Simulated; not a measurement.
Sb under changes of volume

One of the cells (30.206 Å³/atom); the others are scaled copies at fixed shape and fractional positions:

```
Sb
1.0
     2.15420    1.24373    3.75800
    -2.15420    1.24373    3.75800
     0.00000   -2.48746    3.75800
Sb
2
Direct
  0.76651 0.76651 0.76651
  0.23349 0.23349 0.23349
```

| Property | Result |
| --- | --- |
| Program | unnamed code |
| Functional | r2SCAN-PBE |
| Potentials or basis | all-electron LAPW, scalar-relativistic |
| Cutoff | 230 eV (chosen from the basis error) |
| Basis error allowed | 0.001 eV/atom |
| k mesh | 8 × 8 × 8 |
| Occupations | gaussian, width 0.01 eV |
| Spin | collinear spin, random start |
| Starting moments | [0.61, 0.39] μB |
| Fixed moment | 1 μB |

| volume (Å³/atom) | energy over the lowest point (meV/atom) | pressure (GPa) | largest force (eV/Å) |
| --- | --- | --- | --- |
| 28.393 | 37.09 | 5.4 | 1.139 |
| 28.998 | ? | ? | ? |
| 29.602 | 8.38 | 2.4 | 0.860 |
| 30.206 | 1.82 | 1.1 | 0.746 |
| 30.810 | 0.00 | -0.1 | 0.640 |
| 31.414 | 2.46 | -1.2 | 0.542 |
| 32.018 | 8.67 | -2.1 | 0.445 |

What does the run at 28.998 Å³/atom give?

Energy over the lowest point 19.92 meV/atom; pressure 3.8 GPa; largest force 1.009 eV/Å.

Worked out: A Birch-Murnaghan fit of order 3 (a polynomial in V^(-2/3)) to the other rows has its minimum at 30.76 Å³/atom with B0 = V·E''(V) = 58 GPa and B' = 3.6 at fixed shape and positions, which overstates the stiffness. It gives 19.92 meV/atom at 28.998 Å³/atom, against the run's 19.92, and -dE/dV = 3.8 GPa, against 3.8.

Energies are extrapolated to zero smearing.

Caveats: the total moment is fixed, so each spin has its own Fermi level; forces of over 1 eV/Å show positions far from the minimum, so gaps and moduli don't describe the material at rest (some runs).

Timing: 7 timed runs behind this (r2SCAN-PBE single point; inputs of 2 atoms) took 37 to 45 s of wall time each (median 40 s), on one thread of AMD EPYC 9R45 (Zen 5). Launch command: `dft run input.yaml --threads 1 --pin off --max-ram 2560MiB --backend cpu --events-out ev --progress --plain --runs-dir out`. The hosts were shared with other jobs. The program was a development build.
